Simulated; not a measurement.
Ag3SI (started from an entry of an open crystallographic database), relaxed with r2SCAN. Space group Pm-3m (No. 221), cubic; conventional cell a = 4.960 Å, 24.41 Å³ an atom. Around Ag lie 2 S at 2.48 Å and 4 I at 3.51 Å; around S lie 6 Ag at 2.48 Å; around I lie 12 Ag at 3.51 Å.

```
Ag S I
1.0
     4.96007    0.00000    0.00000
     0.00000    4.96007    0.00000
     0.00000    0.00000    4.96007
Ag S I
3 1 1
Cartesian
  2.4800 2.4800 0.0000
  0.0000 2.4800 2.4800
  2.4800 0.0000 2.4800
  2.4800 2.4800 2.4800
  0.0000 0.0000 0.0000
```

The questions ask for values computed with an electronic-structure code on this geometry. No spin polarisation and no zero-point or thermal motion.

Given (6×6×6 mesh): PBE gives an indirect gap of 0.67 eV, from M to Γ; the least direct gap is 1.08 eV at M.

Task: What does DDH-PBE0 give for the gap (4×4×4 mesh)?

Result: DDH-PBE0 gives an indirect gap of 1.48 eV, from M to Γ; the least direct gap is 1.96 eV at M. The share of exact exchange is 0.124. The gap differs by +0.81 eV from PBE's.

Task: What does PBE0 give for the gap (4×4×4 mesh)?

Result: The PBE0 gap is indirect, 2.35 eV (M to Γ), below the direct gap of 2.90 eV at M. The gap differs by +1.68 eV from PBE's.

Task: Order these levels by the gap that they give, smallest first.
A. LDA
B. PBE0
C. HSE06
D. DDH-PBE0
E. PBE
F. r2SCAN

Result: A (0.50 eV), E (0.67 eV), F (1.16 eV), D (1.48 eV), C (1.70 eV), B (2.35 eV).

Task: How strongly does the crystal screen a field with clamped ions (r2SCAN)?

Result: The electronic dielectric tensor ε∞ is 6.86 in all directions. Born charges, averaged over directions: Ag +1.23, S -1.62, I -2.08 e.

Spin-orbit coupling is left out, which matters wherever the heavy atoms make up the band edges.

The meshes of the hybrids are coarse, so their gaps aren't converged to the digits shown.

Set aside, since their points miss a band edge that the other levels read or their mesh is too coarse: LC-ωPBE.

Time and hardware: 10 timed runs behind this (inputs of 5 atoms) needed 3.2 s to 1.9 min of wall time each (median 29 s), on 2 threads of AMD EPYC 7R13 (Zen 3), plus one NVIDIA H100 GPU for 3 of the runs. Of these: LDA single point, 3.2 s on 2 threads; r2SCAN single point, 6.5 s on 2 threads; PBE band structure, 6.6 s on 2 threads; r2SCAN relaxation, 22 s on 2 threads; PBE0 single point, 44 s on one NVIDIA H100 GPU, with 2 threads; HSE06 single point, 66 s on one NVIDIA H100 GPU, with 2 threads. Each time covers all that its run computed. The hosts were shared with other jobs. The program was a development build.
